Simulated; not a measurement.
# InTe (Fm-3m): equation of state

How stiff is InTe in PBEsol, and what volume does it want? The cell is scaled to several volumes.

All numbers are computed with an electronic-structure code; they aren't measurements. Logs are shortened: lines on timing, memory, paths and dates and some standing lists are left out, and cuts for length are marked.

## 1. The crystal as given

Symmetry: Fm-3m, No. 225, cubic system. Conventional cell: a = 6.160 Å, b = 6.160 Å, c = 6.160 Å, α = 90.00°, β = 90.00°, γ = 90.00°. Te (site symmetry m-3m) is surrounded by 6 In at 3.08 Å. In (site symmetry m-3m) has 6 Te at 3.08 Å as nearest neighbours.

## 2. Equation of state, PBEsol

Potentials or basis: all-electron LAPW, scalar-relativistic.

No new run: the results of the series are fitted here.

What came out:

| Item | Value |
| --- | --- |
| Equilibrium volume | 29.31 Å³/atom |
| Bulk modulus | 48 GPa |
| Pressure derivative of the bulk modulus | 5.0 |

Energy against volume, from the lowest point:
| volume (Å³/atom) | energy (meV/atom) |
| --- | --- |
| 27.465 | 19.80 |
| 28.049 | 8.83 |
| 28.634 | 2.41 |
| 29.218 | 0.00 |
| 29.802 | 1.13 |
| 30.387 | 5.42 |
| 30.971 | 12.51 |

The run has no spin-orbit coupling, so splittings on Te are missing. Zero-point motion and thermal expansion aren't in these numbers.

Timing: the PBEsol equation of state behind this (2 atoms in its input) took 55 s of wall time on one thread of Arm Neoverse V2. The host was shared, and the program was a development build.
